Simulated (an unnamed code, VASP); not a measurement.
## One calculation of MgTe, two programs

```
Te Mg
1.0
     0.00000    2.97240    2.97240
     2.97240    0.00000    2.97240
     2.97240    2.97240    0.00000
Te Mg
1 1
Direct
  0.50177 0.50354 0.50143
  0.99776 0.99420 0.01661
```

Change from the starting cell: atoms moved at random, drawn with an rms of 0.05 Å.

Alike in both runs: task single point; functional PBE; k mesh 8 × 8 × 8; occupations fermi-dirac, width 0.05 eV; no spin polarisation.

|  | VASP | unnamed code |
| --- | --- | --- |
| version | VASP 6.6.1 | unnamed code |
| potentials or method | VASP PAW PBE potentials, release 64 (Te, Mg) | unnamed-code PAW |
| plane-wave cutoff (eV) | 520 | 420 |
| valence electrons in the cell | 8 | 26 |

```tsv
	VASP	unnamed code	unnamed code less VASP
gap on the k mesh at the Fermi level (eV)	0.44	0.46	+0.023
least direct gap on the mesh (eV)	2.19	2.20	+0.012
pressure (GPa)	0.7	0.8	+0.06
rms of the force components (eV/Å)	0.052	0.052	-0.0005
```

Atom by atom the forces differ by 0.001 eV/Å (rms over components). The functional is the same, so the differences come from potentials, cutoffs and numerics. The two sets of potentials don't hold the same shells in valence.

Caveats: spin-orbit coupling is left out, which moves the levels of the heavy elements. A k mesh can miss the band edges.

Run times:

|  | VASP | unnamed code |
| --- | --- | --- |
| wall time | not given | 12 s |
| run on | 1 core | 2 threads |
| processor | AMD EPYC 9R45 (Zen 5) | AMD EPYC 7R43 (Zen 3) |
| launch command | `mpirun -np 1 vasp_std > vasp.out` | `dft run input.yaml --threads 2 --pin off --max-ram 5120MiB --backend cpu --events-out ev --progress --plain --runs-dir out` |

Each time is that of a single run on a shared host, so it is rough. A run may also have computed things that aren't shown. The unnamed code was a development build. These times show the scale of the cost.
